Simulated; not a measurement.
# TiSe2: searching below the plain SCF

Aim: test whether TiSe2 has a self-consistent state below the best one that plain SCF starts reached, by the runs listed below. TiSe$_{2}$ is taken in its deposited structure (space group P-3m1, primitive cell doubled), 6 atoms in the cell. Source: COD entry 1537860; the sample's temperature and pressure aren't taken into account.

Computed with an electronic-structure code (DFT PBE, PAW, plane waves, scalar-relativistic, unless a step's input says otherwise).

### 1 Starting point

Symmetry: P-3m1, No. 164, trigonal system. The conventional cell has a = 3.548 Å, b = 3.548 Å, c = 5.998 Å, α = 90.00°, β = 90.00°, γ = 120.00°. Around Se (site symmetry 3m) lie 3 Ti at 2.54 Å. Ti (site symmetry -3m) has 6 Se at 2.54 Å as nearest neighbours.

As a file:

```cif
data_structure
_symmetry_space_group_name_H-M 'P-3m1'
_symmetry_Int_Tables_number 164
_cell_length_a 3.5480
_cell_length_b 3.5480
_cell_length_c 5.9980
_cell_angle_alpha 90.000
_cell_angle_beta 90.000
_cell_angle_gamma 120.000
_cell_volume 65.39
loop_
_atom_site_label
_atom_site_type_symbol
_atom_site_symmetry_multiplicity
_atom_site_Wyckoff_symbol
_atom_site_fract_x
_atom_site_fract_y
_atom_site_fract_z
_atom_site_occupancy
Se1 Se 2 d 0.66667 0.33333 0.25000 1
Ti1 Ti 1 a 0.00000 0.00000 0.00000 1
```

Labels such as Ti6 number the atoms in the order of the input file.

Known so far: 8 plain starts ended in 1 state. The lowest came from “parallel moments, plain SCF [Ti5 1.00, Ti6 1.00 μB]”: non-magnetic, no gap on the k-mesh, free energy -26882.2801 eV.

Runs to come: parallel moments, default search for lower states; opposed moments +-, default search for lower states; the moments typed in its input, symmetry off, plain SCF; the moments typed in its input, standard search for lower states.

“Plain SCF” means no search for lower states. The default search runs further SCF cycles only where the state itself hints at a lower one. The standard and full searches may also try other magnetic orders and fillings, and need not reach the lowest state. With a search on, the program may also reshape the start on open shells. 

Moments by site are taken inside atomic spheres; the rest lies between them.

### 2 Parallel moments, default search for lower states

File input.yaml:

```yaml
crystal:
  lattice:
    - [7.09600162, 0.0, 0.0]
    - [-1.7740004, 3.07265883, 0.0]
    - [0.0, 0.0, 5.998]
  atoms:
    - { symbol: Se, position: [0.16666667, 0.66666667, 0.25] }
    - { symbol: Se, position: [0.66666667, 0.66666667, 0.25] }
    - { symbol: Se, position: [0.33333333, 0.33333333, 0.75] }
    - { symbol: Se, position: [0.83333333, 0.33333333, 0.75] }
    - { symbol: Ti, position: [0.0, 0.0, 0.0], spin: 1.0 }
    - { symbol: Ti, position: [0.5, 0.0, 0.0], spin: 1.0 }
magnetization:
  spin_polarized: true
hamiltonian:
  xc: pbe
  pseudopotentials: { kind: paw }
basis:
  ecutwfc: 420
kpoints:
  mp_grid: { grid: [3, 6, 3] }
scf:
  occupations: { method: fermi_dirac, width: 0.02 }
output:
  forces: true
  stress: true
```

Output, shortened:

```text
[...]
Pseudopotentials: kind: paw
Pseudopotential: Se, paw, valence charge 16, recommended cutoff 420 eV (normal), Se.paw
Pseudopotential: Ti, paw, valence charge 12, recommended cutoff 420 eV (normal), Ti.paw
Functional definition: PBE
[...]
Crystal: 6 atoms, lattice volume = 130.778 Å³
Basis set: ecut = 420 eV, 2563 PW (Γ), exchange–correlation on 96×48×90 points (8 copies of the dense FFT grid, shifted against one another)
Bands: 54, of which v1, the nominal top of the filled ones, is band 44 counted from 1 (43 counted from 0)
Symmetry: 8 space group operations
Space group: P-3m1 (ITA 164), of the structure as read, at distance tolerance 5.1e-5 Å
Magnetic group: BNS 164.85 (UNI 1315), of the structure as read, at distance tolerance 5.1e-5 Å
k-points: 20 of 54
[...]
Starting moments: Σ|m| = 2 μB on 2 of 6 sites
[...]
SCF iter   1: F=—  HF=-26883.859677 eV  |F-HF|=—  |Δ(HF+E_count)|=         —  Δρ=3.87e-2 (↑2.79e-2 ↓3.87e-2)  dr2=8.00e0  dr2_m=7.70e-1  M=0.141 μB ∫|m|=0.307 μB  β_m=0.30  ethr=3.10e-3  ⟨swp⟩=6.1  Hψ=7733  notcnv=0  defer=1
[...]
spin=Collinear: Kerker preconditioning applied to the charge; magnetization (m = ρ↑ − ρ↓) channel mixes plain (no charge-response kernel on spin).
[...]
SCF iter  15: F=-26882.280109 eV  HF=-26882.280109 eV  |F-HF|=2.34e-9  |Δ(HF+E_count)|=   1.64e-9  Δρ=5.72e-7 (↑5.05e-7 ↓5.72e-7)  dr2=2.87e-9  dr2_m=1.84e-12  M=-0.000 μB ∫|m|=0.000 μB  ethr=2.34e-12  ⟨swp⟩=1.0  Hψ=6160  notcnv=0
[...]
WARN: the starting moments were not kept: the SCF closed with an absolute magnetisation of 2.3e-5 μB, where they sum to 2 μB in size (2 sites). That is at most 0.1 of that sum. Measured as dr2_m measures the in/out step, that magnetisation stands 8.1e-11 eV from none, at or under the [...]
SCF converged after 15 iterations
Magnetization: -0.0000 μB (44.0000 up, 44.0000 down)
Absolute magnetization: 0.0000 μB (∫|ρ↑−ρ↓|, with the PAW one-centre terms)
Spin contamination: 0.0000 ħ² per cell (⟨S²⟩ above its minimum at these occupations)
Per-site moments (μB) at R_I (Å): [(6.814025071347255e-7, 1.047181717954878), (6.814025071347252e-7, 1.0471817179548777), (6.814025071782822e-7, 1.047181717954878), (6.814025071782821e-7, 1.047181717954878), (-7.167695037363601e-6, 1.0471817179548777), (-7.167695037363603e-6, 1.047181717954878)]
Free energy (F): -26882.280109 eV
[...]
E sigma→0 (E₀):  -26882.277792 eV
Entropy (-TS):   -0.004635 eV (-0.772 meV/atom)
Fermi energy:    9.599540 eV
[... 28 lines left out: energy terms, forces, stress ...]
```

Run time: 12 s. Hardware: 2 threads of an Arm CPU, shared host; peak memory 0.55 GiB.

The run ends in the same state as step 1 (non-magnetic); it took 15 iterations.

### 3 Opposed moments +-, default search for lower states

Changes to input.yaml since step 2:

```diff
@@ -11,3 +11,3 @@
     - { symbol: Ti, position: [0.0, 0.0, 0.0], spin: 1.0 }
-    - { symbol: Ti, position: [0.5, 0.0, 0.0], spin: 1.0 }
+    - { symbol: Ti, position: [0.5, 0.0, 0.0], spin: -1.0 }
 magnetization:
```

Output, shortened:

```text
[... 12 lines as in an earlier run ...]
Symmetry: 4 space group operations
Space group: P2/m (ITA 10), of the structure as read, at distance tolerance 5.1e-5 Å
Magnetic group: BNS 10.49 (UNI 56), of the structure as read, at distance tolerance 5.1e-5 Å
[... 7 lines as in an earlier run ...]
Starting moments: Σ|m| = 2 μB on 2 of 6 sites
Starting magnetic order: antiferromagnet; a translation exchanges its spin sublattices: spin-degenerate at every k-point
[... 2 lines as in an earlier run ...]
spin-down is spin-up translated by (0.5, 0, 0): one eigenproblem is solved per k-point and the antiferromagnetic symmetry of the starting moments is kept exactly by this SCF (crystal.symmetry.spin_inversion_symmetry: false solves both channels; [...]
SCF iter   1: F=—  HF=-26883.847163 eV  |F-HF|=—  |Δ(HF+E_count)|=         —  Δρ=3.30e-2 (↑3.30e-2 ↓3.30e-2)  dr2=8.03e0  dr2_m=7.15e-1  M=0.000 μB ∫|m|=0.338 μB  β_m=0.30  ethr=3.10e-3  ⟨swp⟩=5.8  Hψ=3768  notcnv=0
[...]
WARN: the starting moments were not kept: the SCF closed with an absolute magnetisation of 1.2e-5 μB, where they sum to 2 μB in size (2 sites). That is at most 0.1 of that sum. Measured as dr2_m measures the in/out step, that magnetisation stands 1.4e-11 eV from none, at or under the [...]
SCF converged after 11 iterations
Magnetization: 0.0000 μB (44.0000 up, 44.0000 down)
Absolute magnetization: 0.0000 μB (∫|ρ↑−ρ↓|, with the PAW one-centre terms)
Spin contamination: 0.0000 ħ² per cell (⟨S²⟩ above its minimum at these occupations)
Per-site moments (μB) at R_I (Å): [(-4.7563599869620066e-7, 1.047181717954878), (4.7563599869620055e-7, 1.0471817179548777), (4.7563599865248317e-7, 1.047181717954878), (-4.756359986524833e-7, 1.047181717954878), (2.9869934974695895e-6, 1.0471817179548777), (-2.98699349746959e-6, [...]
Free energy (F): -26882.280109 eV
[...]
E sigma→0 (E₀):  -26882.277792 eV
Entropy (-TS):   -0.004634 eV (-0.772 meV/atom)
Fermi energy:    9.599572 eV
[... 33 lines left out: energy terms, forces, stress, bands ...]
```

Run time: 19 s. Hardware: 2 threads of an Arm CPU, shared host; peak memory 0.65 GiB.

This is the state of step 1 again (non-magnetic), after 11 iterations.

### 4 The moments typed in its input, symmetry off, plain SCF

Changes to input.yaml since step 3:

```diff
@@ -11,3 +11,4 @@
     - { symbol: Ti, position: [0.0, 0.0, 0.0], spin: 1.0 }
-    - { symbol: Ti, position: [0.5, 0.0, 0.0], spin: -1.0 }
+    - { symbol: Ti, position: [0.5, 0.0, 0.0], spin: 1.0 }
+  symmetry: { detect: false, time_reversal: true }
 magnetization:
@@ -23,2 +24,3 @@
   occupations: { method: fermi_dirac, width: 0.02 }
+  lower_state_search: "off"
 output:
```

Output, shortened:

```text
[... 12 lines as in an earlier run ...]
Symmetry: 1 space group operations
k-points: 28 of 54 (time reversal used)
[... 6 lines as in an earlier run ...]
Starting moments: Σ|m| = 2 μB on 2 of 6 sites
[... 2 lines as in an earlier run ...]
SCF iter   1: F=—  HF=-26885.419596 eV  |F-HF|=—  |Δ(HF+E_count)|=         —  Δρ=5.64e-2 (↑3.32e-2 ↓5.64e-2)  dr2=3.01e1  dr2_m=3.35e-1  M=0.841 μB ∫|m|=1.441 μB  β_m=0.30  ethr=3.10e-3  ⟨swp⟩=6.2  Hψ=10938  notcnv=0
[...]
[... 1 line as in an earlier run ...]
[...]
spin-set hold released at iteration 7 (site moments contracting): the magnetisation degrees of freedom join the quasi-Newton model from the next iteration; the mixer history was flushed
[...]
SCF iter  19: F=-26882.280109 eV  HF=-26882.280109 eV  |F-HF|=6.18e-10  |Δ(HF+E_count)|=   2.62e-8  Δρ=5.16e-7 (↑4.86e-7 ↓5.16e-7)  dr2=1.69e-9  dr2_m=1.54e-11  M=-0.000 μB ∫|m|=0.000 μB  ethr=5.63e-12  ⟨swp⟩=1.0  Hψ=9152  notcnv=0
WARN: the starting moments were not kept: the SCF closed with an absolute magnetisation of 1.6e-5 μB, where they sum to 2 μB in size (2 sites). That is at most 0.1 of that sum. Measured as dr2_m measures the in/out step, that magnetisation stands 4.6e-11 eV from none, at or under the [...]
SCF converged after 19 iterations
Magnetization: -0.0000 μB (44.0000 up, 44.0000 down)
Absolute magnetization: 0.0000 μB (∫|ρ↑−ρ↓|, with the PAW one-centre terms)
Spin contamination: 0.0000 ħ² per cell (⟨S²⟩ above its minimum at these occupations)
Per-site moments (μB) at R_I (Å): [(-2.2284398645470183e-7, 1.0471817179548777), (-2.5044636927177987e-7, 1.0471817179548777), (-2.5030173350984607e-7, 1.0471817179548777), (-2.221928987015066e-7, 1.0471817179548775), (-5.2269812627826365e-6, 1.0471817179548777), (-4.956760122437587e-6, [...]
Free energy (F): -26882.280109 eV
[...]
E sigma→0 (E₀):  -26882.277792 eV
Entropy (-TS):   -0.004635 eV (-0.772 meV/atom)
Fermi energy:    9.599524 eV
[... 28 lines left out: energy terms, forces, stress ...]
```

Run time: 32 s. Hardware: 2 threads of an Arm CPU, shared host; peak memory 0.55 GiB.

The run ends in the same state as step 1 (non-magnetic); it took 19 iterations.

### 5 The moments typed in its input, standard search for lower states

Changes to input.yaml since step 4:

```diff
@@ -12,3 +12,2 @@
     - { symbol: Ti, position: [0.5, 0.0, 0.0], spin: 1.0 }
-  symmetry: { detect: false, time_reversal: true }
 magnetization:
@@ -24,3 +23,3 @@
   occupations: { method: fermi_dirac, width: 0.02 }
-  lower_state_search: "off"
+  lower_state_search: standard
 output:
```

Output, shortened:

```text
the run goes by scf.lower_state_search standard: where its kind and settings allow, a search for a lower-energy state can add stability tests and further SCF calculations, which can take several times, in some runs tens of times, as long as the SCF (see the manual's entry of the key); [...]
[... 22 lines as in an earlier run ...]
Starting moments: Σ|m| = 2 μB on 2 of 6 sites
[... 2 lines as in an earlier run ...]
SCF iter   1: F=—  HF=-26883.859677 eV  |F-HF|=—  |Δ(HF+E_count)|=         —  Δρ=3.87e-2 (↑2.79e-2 ↓3.87e-2)  dr2=8.00e0  dr2_m=7.70e-1  M=0.141 μB ∫|m|=0.307 μB  β_m=0.30  ethr=3.10e-3  ⟨swp⟩=6.1  Hψ=7733  notcnv=0  defer=1
[...]
[... 1 line as in an earlier run ...]
[...]
an SCF from antiferromagnetic starting moments (0.00, 0.00, 0.00, 0.00, 1.00, -1.00 Bohr magnetons, atom by atom) was not made: its moments, laid on the density of the state that the run had reached, fell there by over a half in the first pass, or by over a fifth in the second: that state stands
[... 1 line as in an earlier run ...]
SCF converged after 15 iterations
Magnetization: -0.0000 μB (44.0000 up, 44.0000 down)
Absolute magnetization: 0.0000 μB (∫|ρ↑−ρ↓|, with the PAW one-centre terms)
Spin contamination: 0.0000 ħ² per cell (⟨S²⟩ above its minimum at these occupations)
Per-site moments (μB) at R_I (Å): [(6.814025071347255e-7, 1.047181717954878), (6.814025071347252e-7, 1.0471817179548777), (6.814025071782822e-7, 1.047181717954878), (6.814025071782821e-7, 1.047181717954878), (-7.167695037363601e-6, 1.0471817179548777), (-7.167695037363603e-6, 1.047181717954878)]
Free energy (F): -26882.280109 eV
[...]
E sigma→0 (E₀):  -26882.277792 eV
Entropy (-TS):   -0.004635 eV (-0.772 meV/atom)
Fermi energy:    9.599540 eV
[... 28 lines left out: energy terms, forces, stress ...]
```

It took 15 s on 2 threads of an Arm CPU, shared host; peak memory 0.55 GiB.

This is the state of step 1 again (non-magnetic), after 15 iterations.

### 6 The runs side by side

```
step  iterations  state  moments of Ti5 Ti6 (μB)  total (μB)  gap (eV)  pressure (GPa)  above lowest (meV/atom)
   1          19      1                0.00 0.00        0.00      none             2.6                      0.0
   2          15      1                0.00 0.00        0.00      none             2.6                      0.0
   3          11      1                0.00 0.00        0.00      none             2.6                      0.0
   4          19      1                0.00 0.00        0.00      none             2.6                      0.0
   5          15      1                0.00 0.00        0.00      none             2.6                      0.0
```

States are numbered from the lowest. Starts by step: 2 parallel moments, default search for lower states; 3 opposed moments +-, default search for lower states; 4 the moments typed in its input, symmetry off, plain SCF; 5 the moments typed in its input, standard search for lower states. Step 1 is the best of the earlier plain starts.

The 4 runs of this session took 78 s in all, from 12 s to 32 s each.

Decimal logarithm of the largest residual (eV) by iteration, counted through all cycles of a run:

```
iteration  step 2  step 3  step 4  step 5
        1     0.9     0.9     1.5     0.9
        2     0.8     0.6     0.6     0.8
        3    -0.5    -1.2     0.5    -0.5
        4    -1.0    -1.7    -0.7    -1.0
        5    -1.4    -2.4    -0.9    -1.4
        6    -2.1    -3.4    -1.2    -2.1
        8    -3.6    -5.4    -1.7    -3.6
        9    -4.3    -6.5    -2.7    -4.3
       11    -5.6    -7.4    -3.9    -5.6
       12    -6.9       -    -4.5    -6.9
       14    -8.7       -    -4.7    -8.7
       16       -       -    -5.5       -
       17       -       -    -6.6       -
       19       -       -    -8.8       -
```

### 7 Outcome

| quantity | value |
| --- | --- |
| distinct states | 1 from 5 converged runs, the best start of step 1 counted |
| lowest state | non-magnetic |
| total moment | 0.00 μB per cell |
| gap on the k-mesh | none |
| pressure | 2.6 GPa |
| largest force | 0.430 eV/Å |

What this shows: No run goes below the best plain start. 5 runs converged, all to one state. The search isn't exhaustive: larger magnetic cells and non-collinear orders weren't tried.
